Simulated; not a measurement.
## InGaN2: the effect of functional

InGaN2:

```
CELL_PARAMETERS angstrom
3.39929 0.00000 0.00000
-1.69964 2.94387 0.00000
0.00000 0.00000 5.55161
ATOMIC_POSITIONS crystal
In 0.00000 0.00000 0.99840
Ga 0.66667 0.33333 0.49536
N 0.00000 0.00000 0.60222
N 0.66667 0.33333 0.14562
```

The cell comes from a database or a generator and needn't be the stable form of this composition.

Alike in all runs:

* Program: an electronic-structure code
* Task: band structure
* Potentials or basis: all-electron LAPW, scalar-relativistic
* Basis error allowed: 0.002 eV/atom
* k mesh: 9 × 9 × 5
* Occupations: fermi-dirac, width 0.05 eV
* Spin: no spin polarisation

Problem. One run gave: gap on the mesh 0.19 eV; pressure -5.2 GPa; largest force 0.06 eV/Å. Which functional did it use?
A. r2SCAN
B. LDA
C. PBEsol

Solution. C.

| functional | cutoff | gap on the mesh (eV) | pressure (GPa) | largest force (eV/Å) |
| --- | --- | --- | --- | --- |
| PBEsol | 393 eV (chosen from the basis error) | 0.19 | -5.2 | 0.06 |
| LDA | 394 eV (chosen from the basis error) | 0.22 | -9.3 | 0.07 |
| r2SCAN | 393 eV (chosen from the basis error) | 0.56 | -4.8 | 0.06 |

Caveats: spin-orbit coupling is left out, which moves the levels of the heavy elements.

Wall time of the runs with 4 atoms in the input: LDA band structure, 37 s; PBEsol band structure, 38 s; r2SCAN band structure, 40 s. They ran on 2 threads of AMD EPYC 7R43 (Zen 3). This isn't a like-for-like benchmark. The hosts were shared with other jobs. The program was a development build.
